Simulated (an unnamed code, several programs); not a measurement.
CuRhO₂ (R-3m) from a database structure, relaxed with PBE in the unnamed code (plane waves, PAW): space group R-3m (No. 166), trigonal; a = 3.122 Å, c = 17.115 Å in the conventional setting, 12.04 Å³ an atom. Cu has 2 O at 1.85 Å; Rh has 6 O at 2.06 Å; O has 1 Cu at 1.85 Å and 3 Rh at 2.06 Å. The cell was then scaled with its shape and fractional coordinates held, which makes it stiffer than a relaxed compression. The values are computed, spin-unpolarised, and not measurements.

```tsv
V (Å³/atom)	E (meV/atom)
11.320	26.86
11.681	6.32
12.042	0.00
12.765	21.21
```

Problem. Pass a cubic E = c₀ + c₁u + c₂u² + c₃u³, with u = V − 11.952 Å³, through these points.

Solution. c₀ = 0.37, c₁ = -8.339, c₂ = 48.175, c₃ = -7.8508 (meV and Å³).

Problem. Where is the minimum, and what bulk modulus follows?

Solution. dE/du = 0 at u = +0.088, so V₀ = 12.04 Å³. B = V₀ d²E/dV² = 12.04 × (2c₂ + 6c₃u) = 12.04 × 92.183 = 1110 meV/Å³, and 1 meV/Å³ is 0.16022 GPa: 178 GPa. A third-order Birch-Murnaghan fit to all five points gives 12.04 Å³ and 176 GPa.

Problem. Predict the energy and the pressure at the withheld volume, 12.403 Å³.

Solution. With u = +0.451: E ≈ 5.69 meV and P = −dE/dV ≈ -4.86 GPa. The run gives 5.62 meV and, from its stress, -4.84 GPa.

Timing: 5 of the runs behind this (PBE single point; inputs of 4 atoms) took 2.1 to 2.5 s of wall time each (median 2.2 s), on 2 threads of Arm Neoverse V2. Launch command: `dft run input.yaml --threads 2 --pin off --max-ram 2764MiB --backend cpu --events-out ev --progress --plain --runs-dir out`. The hosts were shared, and the unnamed code was a development build.
